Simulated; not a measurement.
InAs:

```
In As
1.0
     4.31140    0.00000    0.00000
    -2.15570    3.73378    0.00000
     0.00000    0.00000    7.08879
In As
2 2
Direct
  0.33333 0.66667 0.00059
  0.66667 0.33333 0.50059
  0.33333 0.66667 0.37491
  0.66667 0.33333 0.87491
```

Measurements of this composition are mostly on another form, of space group No. 216.

Below is the output of the program for this cell. Logs are shortened: lines on timing, memory, paths and dates and some standing lists are left out, and cuts for length are marked.

```text
Warning: RAYON_NUM_THREADS=2 ignored (pool sized by the plan → 2); use --threads N
Engine: dft, x86_64-unknown-linux-gnu
Pseudopotentials: kind: paw
Pseudopotential: In, paw, valence charge 13, recommended cutoff 420 eV (normal), In.paw
Pseudopotential: As, paw, valence charge 15, recommended cutoff 420 eV (normal), As.paw
Functional definition: SPW92
  exchange = slater_x
  correlation = pw_c
Crystal: 4 atoms, lattice volume = 114.114 Å³
Basis set: ecut = 420 eV, 2237 PW (Γ)
Bands: 34, of which v1, the nominal top of the filled ones, is band 28 counted from 1 (27 counted from 0)
Symmetry: 12 space group operations
Space group: P63mc (ITA 186), of the structure as read, at distance tolerance 4.9e-5 Å
k-points: 24 of 196 (time reversal used)
Non-local potential: In, projectors of the file, l = 0: 2, l = 1: 2, l = 2: 2, l = 3: 2
Non-local potential: As, projectors of the file, l = 0: 2, l = 1: 2, l = 2: 3, l = 3: 1
PAW form: soft (Blöchl's): semilocal exchange-correlation on the pseudo side does not see the compensation charge
PAW frozen core: In, regenerated for the run's functional, and the local potential with it (the file was generated under x = pbe(κ = 0.804, μ = 0.2195149727645171), c = pbe(β = 0.06672455060314922))
PAW frozen core: As, regenerated for the run's functional, and the local potential with it (the file was generated under x = pbe(κ = 0.804, μ = 0.2195149727645171), c = pbe(β = 0.06672455060314922))
PAW one-centre angular grid: In, 590 points (default); XC on 64 Gauss nodes
PAW one-centre angular grid: As, 590 points (default); XC on 64 Gauss nodes
Initial density: superposition of atomic densities (neutral atoms: chi_scale 0, normalization atom), corrected by the library's trained network
Initial wavefunctions: pseudopotential atomic-orbital guess
Functional: x = slater, c = lda
SCF iter   1: F=—  HF=-20462.429699 eV  |F-HF|=—  |Δ(HF+E_count)|=         —  Δρ=6.93e-3  dr2=4.28e-2  ethr=1.77e-3  ⟨swp⟩=6.3  Hψ=3456  notcnv=0
preconditioner: auto → Resta (q_TF=auto, 2.423 Å⁻¹)  ε∞=3.3  [insulator: Δε(μ)=0.454 eV  Ē_g=13.713 eV  σ=0.050 eV  W_gap=0.60  n_scr=22 (ndim 8)  ℏωp=20.9 eV  f_vac=0.106  D(μ)=0.14/eV (n_scr^D=0)  ε∞_Penn≈3.3]
SCF iter   2: F=—  HF=-20462.416527 eV  |F-HF|=—  |Δ(HF+E_count)|=   1.32e-2  Δρ=2.98e-3  dr2=7.94e-3  ethr=7.64e-5  ⟨swp⟩=3.0  Hψ=1555  notcnv=0  defer=27
SCF iter   3: F=—  HF=-20462.414545 eV  |F-HF|=—  |Δ(HF+E_count)|=   1.98e-3  Δρ=6.62e-4  dr2=4.51e-4  ethr=1.42e-5  ⟨swp⟩=3.0  Hψ=1262  notcnv=0  defer=27
SCF iter   4: F=—  HF=-20462.414524 eV  |F-HF|=—  |Δ(HF+E_count)|=   2.09e-5  Δρ=1.91e-4  dr2=4.77e-5  ethr=8.06e-7  ⟨swp⟩=2.0  Hψ=1461  notcnv=0  defer=27
[... 51 lines left out ...]
basis re-selected at this cell: Δ(F+E_penalty+E_count) = +7.348e-4 eV, ΔP = -0.002 GPa vs the last step (what re-selecting the basis moved, of the pressure what is left beyond the Pulay correction that the steps carried, after the strain that the cell walked since its last selection, with what the two solves' SCF thresholds leave and, on support functions, any second-order correction that the steps lacked; it is no measure of the basis error at this ecutwfc). This SCF's stress stands 6.81e-3 GPa from its target on what of the cell is left free (relax.cell.stress_tol is 5.00e-2 GPa) and its largest allowed force component is 4.44e-4 eV/Å (relax.f_tol is 1.00e-2 eV/Å): within both
SCF converged after 6 iterations
Free energy (F): -20462.449611 eV
Harris-Foulkes:  -20462.449611 eV  (|F-HF|=0.00e0)
Internal energy: -20462.448485 eV  (E = F + TS)
E sigma→0 (E₀):  -20462.449048 eV
Entropy (-TS):   -0.001126 eV (-0.282 meV/atom)
Fermi energy:    7.747045 eV
--- Per-component energies (eV) ---
  E_band       = -637.533300
  E_kinetic    = 697.104192
  E_local      = -6557.100816  (includes V_loc(G=0)·N_el)
  E_nonlocal   = -589.927997
  E_hartree    = 3164.648823
  E_xc         = -585.158315
  E_vxc        = -361.667926  (∫ρ·V_xc dr)
  E_paw        = -11539.695410  (= ΣΔE_a)
  E_vpaw       = -155.238383  (= ΣTr[D̂ρ^β])
  E_aug_tail   = 0.000070  (compensation charges beyond the density's cutoff)
  E_ewald      = -5057.038565
  E_core_change = 4.719533  (= ΣΔE_core)
  E_smearing   = -0.001126  (= −TS)
  E_closure    = 0.000000  (closes the sum)
  Σ components = -20462.449611   (vs F -20462.449611, Δ=0.00e0)
--- Forces (eV/Å), atoms counted from 1 ---
  atom   1  In     0.00000000     0.00000000     0.00044438
  atom   2  In    -0.00000000     0.00000000     0.00044438
  atom   3  As     0.00000000     0.00000000    -0.00044339
  atom   4  As    -0.00000000    -0.00000000    -0.00044339
  max |Σ_I F_I| component: 1.97e-6 eV/Å
--- Stress (GPa, compression-positive) ---
       -0.006806      -0.000000      -0.000000
       -0.000000      -0.006806      -0.000000
        0.000000       0.000000      -0.003515
  P = ⅓ Tr σ = -0.0057 GPa (-0.057 kbar)
--- Relaxed structure (4 steps of the walk, 4 accepted, 1 SCFs on fresh bases) ---
  F+E_penalty+E_count = -20462.44961111 eV   max|allowed force component| = 4.439e-4 eV/Å   (the final SCF, on the basis selected at the relaxed cell)
  cell:  # Å, volume = 109.4092 Å³
    - [4.251739295681572, 2.8468023019538784e-11, 8.405648055420638e-45]
    - [-2.12586964786544, 3.6821142403145646, 1.087204267865478e-33]
    - [0.0, 2.064115854907977e-33, 6.988598288943857]
  atoms:
    - { symbol: In, position: [0.33333333333333326, 0.6666666666666665, 0.0006465755571248416] }
    - { symbol: In, position: [0.6666666666666666, 0.33333333333333326, 0.5006465755571248] }
    - { symbol: As, position: [0.33333333333333326, 0.6666666666666665, 0.37485342444287517] }
    - { symbol: As, position: [0.6666666666666666, 0.33333333333333326, 0.8748534244428751] }
```

Problem. What input gives this log?

Solution. Relaxation of cell and atoms with LDA, no spin polarisation. The files as run (others can give the same):

input.yaml
```yaml
crystal:
  lattice:
    - [4.3113997005, 0.0, 0.0]
    - [-2.1556998503, 3.7337816665, 0.0]
    - [0.0, 0.0, 7.08878558]
  atoms:
    - { symbol: In, position: [0.3333333333, 0.6666666667, 0.00058814] }
    - { symbol: In, position: [0.6666666667, 0.3333333333, 0.50058814] }
    - { symbol: As, position: [0.3333333333, 0.6666666667, 0.37491186] }
    - { symbol: As, position: [0.6666666667, 0.3333333333, 0.87491186] }
hamiltonian:
  xc: lda
  pseudopotentials: { kind: paw }
kpoints:
  mp_grid: { grid: [7, 7, 4] }
scf:
  occupations: { method: fermi_dirac, width: 0.05 }
output:
  forces: true
  stress: true
relax:
  f_tol: 0.01
  max_steps: 40
  cell: { stress_tol: 0.05 }
```

Potentials or basis: built-in PAW.
Run with:
```console
$ dft run input.yaml --threads 2 --pin off --max-ram 5632MiB --backend cpu --events-out ev --progress --plain --runs-dir out
```

Caveat: the plane-wave basis is chosen anew once the cell has moved, so the energies of steps on either side of that aren't comparable; the PAW data sets come from PBE, with cores solved anew for the run's functional, which leaves a small shift of forces and pressure.

Cost: the LDA cell relaxation behind this (4 atoms in its input) took 27 s (wall time) on 2 threads of Intel Xeon at 2.5 GHz (Skylake/Cascade Lake), with a peak memory of 0.41 GiB. The host was shared, and the program was a development build.
